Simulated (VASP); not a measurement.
Write the native input for VASP 6.6.1 that does the following.

| Quantity | Value |
| --- | --- |
| Task | band structure |
| Functional | LDA |
| Potentials or basis | VASP PAW LDA potentials, release 64 (As, Ga_d) |
| Cutoff | 520 eV |
| k mesh | 6 × 6 × 3 |
| Occupations | fermi-dirac, width 0.05 eV |
| Spin | spin-orbit coupling, no magnetisation |
| Further INCAR settings | ALGO = Fast; EDIFF = 1e-06 |

The system is GaAs.

```
CELL_PARAMETERS angstrom
3.99359 0.00000 0.00000
-1.99680 3.45855 0.00000
0.00000 0.00000 6.58611
ATOMIC_POSITIONS crystal
As 0.66667 0.33333 0.87402
As 0.33333 0.66667 0.37402
Ga 0.66667 0.33333 0.49998
Ga 0.33333 0.66667 0.99998
```

Measurements of this composition are mostly on another form, of space group No. 216.

The input as run:

POSCAR

```
GaAs
1.0
    3.9935904432      0.0000000000      0.0000000000
   -1.9967952216      3.4585507761      0.0000000000
    0.0000000000      0.0000000000      6.5861091900
As Ga
2 2
Direct
    0.6666666667      0.3333333333      0.8740159000
    0.3333333333      0.6666666667      0.3740159000
    0.6666666667      0.3333333333      0.4999841000
    0.3333333333      0.6666666667      0.9999841000
```

INCAR.step1

```
PREC     = Accurate       # precision mode
ENCUT    = 520            # plane-wave cutoff, eV
EDIFF    = 1E-6           # SCF threshold, eV
ISMEAR   = -1             # smearing method
SIGMA    = 0.05           # smearing width, eV
LREAL    = False          # projectors in reciprocal space
LASPH    = True           # aspherical terms in the spheres
NELM     = 100            # most SCF steps
ALGO     = Fast           # electronic algorithm
ISIF     = 2              # what is computed and relaxed
LWAVE    = False          # write WAVECAR
LCHARG   = True           # write CHGCAR
MAGMOM   = 0 0 0 0 0 0 0 0 0 0 0 0 # initial moments
LORBIT   = 11             # projections on sites
LSORBIT  = True           # spin-orbit coupling
GGA_COMPAT= False
```

KPOINTS.step1

```
regular mesh
0
Gamma
  6 6 3
```

INCAR.step2

```
PREC     = Accurate       # precision mode
ENCUT    = 520            # plane-wave cutoff, eV
EDIFF    = 1E-6           # SCF threshold, eV
ISMEAR   = 0              # smearing method
SIGMA    = 0.05           # smearing width, eV
LREAL    = False          # projectors in reciprocal space
LASPH    = True           # aspherical terms in the spheres
NELM     = 100            # most SCF steps
ALGO     = Fast           # electronic algorithm
ISIF     = 2              # what is computed and relaxed
LWAVE    = False          # write WAVECAR
LCHARG   = False          # write CHGCAR
MAGMOM   = 0 0 0 0 0 0 0 0 0 0 0 0 # initial moments
LORBIT   = 11             # projections on sites
LSORBIT  = True           # spin-orbit coupling
GGA_COMPAT= False        
ICHARG   = 11             # starting density
```

KPOINTS.step2

```
path GMKGALHA,LM,KH
20
line-mode
reciprocal
 0.0000000000  0.0000000000  0.0000000000  G
 0.5000000000  0.0000000000  0.0000000000  M

 0.5000000000  0.0000000000  0.0000000000  M
 0.3333333333  0.3333333333  0.0000000000  K

 0.3333333333  0.3333333333  0.0000000000  K
 0.0000000000  0.0000000000  0.0000000000  G

 0.0000000000  0.0000000000  0.0000000000  G
 0.0000000000  0.0000000000  0.5000000000  A

 0.0000000000  0.0000000000  0.5000000000  A
 0.5000000000  0.0000000000  0.5000000000  L

 0.5000000000  0.0000000000  0.5000000000  L
 0.3333333333  0.3333333333  0.5000000000  H

 0.3333333333  0.3333333333  0.5000000000  H
 0.0000000000  0.0000000000  0.5000000000  A

 0.5000000000  0.0000000000  0.5000000000  L
 0.5000000000  0.0000000000  0.0000000000  M

 0.3333333333  0.3333333333  0.0000000000  K
 0.3333333333  0.3333333333  0.5000000000  H
```

Potentials or basis: VASP PAW LDA potentials, release 64 (As, Ga_d).

Command:

```bash
$ cat potpaw_LDA.64/As/POTCAR potpaw_LDA.64/Ga_d/POTCAR > POTCAR
$ cp INCAR.step1 INCAR
$ cp KPOINTS.step1 KPOINTS
$ mpirun -np 1 vasp_ncl > vasp.out
$ cp INCAR.step2 INCAR
$ cp KPOINTS.step2 KPOINTS
$ mpirun -np 1 vasp_ncl > vasp.out
```

Run time: 14 min on 1 thread of AMD EPYC 9R45 (Zen 5), on a shared host, peak memory 0.93 GiB.
